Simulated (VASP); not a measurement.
Write an ASE script for VASP 6.6.1 that does the following.

| Item | Value |
| --- | --- |
| Task | single point |
| Functional | PBEsol |
| Potentials or basis | VASP PAW PBE potentials, release 64 (V_sv, O) |
| Cutoff | 520 eV |
| k mesh | 10 × 10 × 6 |
| Occupations | gaussian, width 0.02 eV |
| Spin | collinear spin, ferromagnetic start |
| Starting moments | [2.0, 0.0, 0.0] μB |
| Further INCAR settings | ALGO = Normal; EDIFF = 1.00e-07; NBANDS = 24 |

The structure of VO2 lies in VO2.cif:

```cif
data_VO2
_cell_length_a 2.94320243
_cell_length_b 2.94320243
_cell_length_c 5.04802259
_cell_angle_alpha 105.22231732
_cell_angle_beta 105.22231732
_cell_angle_gamma 62.80730685
_space_group_name_H-M_alt 'P1'
_space_group_name_Hall 'P 1'
_space_group_IT_number 1
loop_
_space_group_symop_operation_xyz
'x,y,z'
loop_
_atom_site_label
_atom_site_type_symbol
_atom_site_symmetry_multiplicity
_atom_site_Wyckoff_symbol
_atom_site_fract_x
_atom_site_fract_y
_atom_site_fract_z
_atom_site_occupancy
V1 V 1 a 0.0000000000 0.0000000000 0.0000000000 1
O1 O 1 a 0.2616710000 0.2616710000 0.7989200000 1
O2 O 1 a 0.7383290000 0.7383290000 0.2010800000 1
```

The cell comes from a database or a generator and needn't be the stable form of this composition.

These files were run (other wordings do the same):

run.py

```python
from ase.calculators.vasp import Vasp
from ase.dft.bandgap import bandgap
from ase.io import read

atoms = read('VO2.cif')
atoms.set_initial_magnetic_moments([2.0, 0.0, 0.0])
calc = Vasp(
    directory='calc',
    xc='pbesol',
    pp='PBE',
    setups='recommended',
    prec='Accurate',
    encut=520,
    ediff=1e-07,
    ismear=0,
    sigma=0.02,
    lreal=False,
    lasph=True,
    nelm=150,
    algo='Normal',
    isif=2,
    lwave=False,
    lcharg=False,
    ispin=2,
    lorbit=11,
    lmaxmix=4,
    kpts=[10, 10, 6],
    gamma=True,
    nbands=24,
)
atoms.calc = calc

print('energy (eV):', atoms.get_potential_energy())
print('free energy (eV):', atoms.get_potential_energy(force_consistent=True))
print('forces (eV/A):')
print(atoms.get_forces())
print('stress (eV/A^3, Voigt):', atoms.get_stress())
print('Fermi level (eV):', calc.get_fermi_level())
print('moment (muB):', atoms.get_magnetic_moment())
print('site moments (muB):', atoms.get_magnetic_moments())
gap, top, bottom = bandgap(calc)
print('band gap (eV):', gap, 'from (spin, k, band)', top, 'to', bottom)
```

Potentials or basis: VASP PAW PBE potentials, release 64 (V_sv, O).

Command:

```sh
$ python run.py
```

It gave:

```yaml
Pressure: -12.5 GPa
Largest_force: 0.743 eV/Å
Band_gap_on_the_k_mesh: none (metal or under the smearing width)
Net_moment: 1.00 μB per cell
Site_moments: V +1.03; O -0.04 μB
Valence_electrons_inside_the_program's_atomic_spheres: V 11.46; O 4.97
```

Caveat: the PAW data sets were made with another functional, which shifts forces and pressure a little; semilocal functionals often make such compounds metallic where correlation or magnetic order opens a gap, which also shifts bond lengths.

Wall time 4.1 min on 1 thread of Intel(R) Xeon(R) Platinum 8259CL CPU @ 2.50GHz (Skylake/Cascade Lake), with other jobs on the host, peak memory 0.34 GiB.
